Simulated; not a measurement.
Computed with an electronic-structure code, DFT PBE, scalar-relativistic, plane waves, PAW. Settings: cutoff 420 eV, Γ-centred meshes spaced at most about 0.3 Å⁻¹, and about 0.25 Å⁻¹ or finer for metals (2π included), Gaussian smearing. No spin polarisation.

These are static total energies at zero pressure.

Task: Order these relaxed structures of Sc2Al by energy, lowest first, with the energy over the lowest of them.
A.

```
CELL_PARAMETERS angstrom
0.00000 4.05368 4.05368
4.05368 0.00000 4.05368
4.05368 4.05368 0.00000
ATOMIC_POSITIONS crystal
Sc 0.12500 0.12500 0.12500
Sc 0.62500 0.12500 0.12500
Sc 0.12500 0.12500 0.62500
Sc 0.12500 0.62500 0.12500
Al 0.50000 0.50000 0.50000
Al 0.75000 0.75000 0.75000
```

B.

```
CELL_PARAMETERS angstrom
4.89866 0.00000 0.00000
-2.44933 4.24236 0.00000
0.00000 0.00000 6.15976
ATOMIC_POSITIONS crystal
Sc 0.00000 0.00000 0.00000
Sc 0.00000 0.00000 0.50000
Sc 0.33333 0.66667 0.75000
Sc 0.66667 0.33333 0.25000
Al 0.33333 0.66667 0.25000
Al 0.66667 0.33333 0.75000
```

Result: B (0 meV/atom), A (558 meV/atom). Forms: B Ni2In type, P6_3/mmc; A cubic Laves (C15) type, Fd-3m. Counting all near atoms (those within 1.25 times the shortest distance at each site; a plus sign parts nearer from farther groups; a slash parts the counts of unlike sites): B has Sc 11/14, Al 11; A has Sc 6+6, Al 16. Origin: A, invented; B, reached from a Materials Project cell. Shaken at random and relaxed again, B came back.

Cells without such a test can be saddle points. Some types were kept out of the candidates beforehand, so the set may lack a known form.
